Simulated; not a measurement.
A plane-wave DFT run (scalar-relativistic PAW potentials unless the input names others): input and command.

```yaml
crystal:
  lattice:
    - [1.4908435336, 0.8607389154, 15.9612517244]
    - [-1.4908435336, 0.8607389154, 15.9612517244]
    - [0.0, -1.7214778308, 15.9612517244]
  atoms:
    - { symbol: Ti, position: [0.5, 0.5, 0.5] }
    - { symbol: Ti, position: [0.7846217765, 0.7846217765, 0.7846217765] }
    - { symbol: Ti, position: [0.6902067761, 0.6902067761, 0.6902067761] }
    - { symbol: Ti, position: [0.3097932239, 0.3097932239, 0.3097932239] }
    - { symbol: Ti, position: [0.2153782235, 0.2153782235, 0.2153782235] }
    - { symbol: Al, position: [0.5961124744, 0.5961124744, 0.5961124744] }
    - { symbol: Al, position: [0.4038875256, 0.4038875256, 0.4038875256] }
    - { symbol: C, position: [0.8599649495, 0.8599649495, 0.8599649495] }
    - { symbol: C, position: [0.1400350505, 0.1400350505, 0.1400350505] }
    - { symbol: C, position: [0.0, 0.0, 0.0] }
basis:
  ecutwfc: 420
kpoints:
  mp_grid: { grid: [12, 12, 12] }
hamiltonian:
  xc: pbesol
scf:
  occupations: { method: gaussian, width: 0.15 }
output:
  forces: true
  eigenvalues: true
  stress: true
```

```bash
dft run input.yaml --threads 2 --pin off --max-ram 5120MiB --backend cpu --events-out ev --progress --plain --runs-dir out
```

Abridged log:
```
Basis set: ecut = 420 eV, 2333 PW (Γ), FFT grids on a1−a3, a2−a3, a3, exchange–correlation on 40×40×216 points (8 copies of the dense FFT grid, shifted against one another)
Bands: 49, of which v1, the nominal top of the filled ones, is band 39 counted from 1 (38 counted from 0)
Symmetry: 12 space group operations
k-points: 189 of 1728
SCF iter   1: F=—  HF=-14166.547250 eV  |F-HF|=—  |Δ(HF+E_count)|=         —  Δρ=6.61e-3  dr2=7.39e-2  ethr=1.77e-3  ⟨swp⟩=5.3  Hψ=36750  notcnv=0
SCF iter   2: F=—  HF=-14166.533093 eV  |F-HF|=—  |Δ(HF+E_count)|=   1.42e-2  Δρ=3.05e-3  dr2=2.18e-2  ethr=9.47e-5  ⟨swp⟩=2.0  Hψ=12795  notcnv=0
SCF iter   3: F=—  HF=-14166.529383 eV  |F-HF|=—  |Δ(HF+E_count)|=   3.71e-3  Δρ=5.07e-4  dr2=1.71e-3  ethr=2.80e-5  ⟨swp⟩=2.0  Hψ=11366  notcnv=0
SCF iter   4: F=—  HF=-14166.529272 eV  |F-HF|=—  |Δ(HF+E_count)|=   1.11e-4  Δρ=1.96e-4  dr2=4.11e-4  ethr=2.19e-6  ⟨swp⟩=1.5  Hψ=9206  notcnv=0
SCF iter   5: F=—  HF=-14166.529244 eV  |F-HF|=—  |Δ(HF+E_count)|=   2.71e-5  Δρ=6.47e-5  dr2=2.72e-5  ethr=5.27e-7  ⟨swp⟩=1.8  Hψ=9629  notcnv=0
SCF iter   6: F=—  HF=-14166.529183 eV  |F-HF|=—  |Δ(HF+E_count)|=   6.18e-5  Δρ=2.91e-5  dr2=3.68e-6  ethr=3.48e-8  ⟨swp⟩=2.0  Hψ=11709  notcnv=0  defer=76
SCF iter   7: F=—  HF=-14166.529182 eV  |F-HF|=—  |Δ(HF+E_count)|=   1.95e-7  Δρ=8.68e-6  dr2=3.15e-7  ethr=4.72e-9  ⟨swp⟩=1.9  Hψ=9532  notcnv=0  defer=82
SCF iter   8: F=-14166.529182 eV  HF=-14166.529182 eV  |F-HF|=3.34e-8  |Δ(HF+E_count)|=   3.78e-8  Δρ=3.39e-6  dr2=3.66e-8  ethr=1.28e-10  ⟨swp⟩=9.6  Hψ=33974  notcnv=0
SCF 1 converged in 8 iterations: F = -14166.529182 eV  dr2 = 3.66e-8
SCF converged after 8 iterations
Free energy (F): -14166.529182 eV
Harris-Foulkes:  -14166.529182 eV  (|F-HF|=3.34e-8)
Internal energy: -14166.490035 eV  (E = F + TS)
E sigma→0 (E₀):  -14166.509609 eV
Entropy (-TS):   -0.039147 eV (-3.915 meV/atom)
Fermi energy:    12.876940 eV
--- Forces (eV/Å), atoms counted from 1 ---
  atom   1  Ti     0.00000000     0.00000000     0.00000000
  atom   2  Ti     0.00000000     0.00000000    -0.51931118
  atom   3  Ti     0.00000000     0.00000000     0.45123282
  atom   4  Ti     0.00000000     0.00000000    -0.45123282
  atom   5  Ti     0.00000000     0.00000000     0.51931118
  atom   6  Al     0.00000000     0.00000000    -0.02190507
  atom   7  Al     0.00000000     0.00000000     0.02190507
  atom   8  C      0.00000000     0.00000000    -0.22121259
  atom   9  C      0.00000000     0.00000000     0.22121259
  atom  10  C      0.00000000     0.00000000     0.00000000
--- Stress (GPa, compression-positive) ---
       11.330263       0.000000       0.000000
        0.000000      11.330263       0.000000
        0.000000       0.000000       7.501112
  P = ⅓ Tr σ = 10.0539 GPa (100.539 kbar)
```

Apart from outputs and empty bands, the input differs from a reference run on usual settings in hamiltonian.xc: "pbe" → "pbesol". The reference, at the same geometry (not necessarily relaxed), gave pressure 15.36 GPa, largest force 0.767 eV/Å, no gap on the mesh. This run converged in 8 SCF iterations (reference: 8) with a total energy on another zero, pressure 10.05 GPa, largest force 0.519 eV/Å, no gap on the mesh.

It took 42 s on 2 threads of Intel(R) Xeon(R) Processor @ 2.70GHz, on a shared host, peak memory 1 GiB.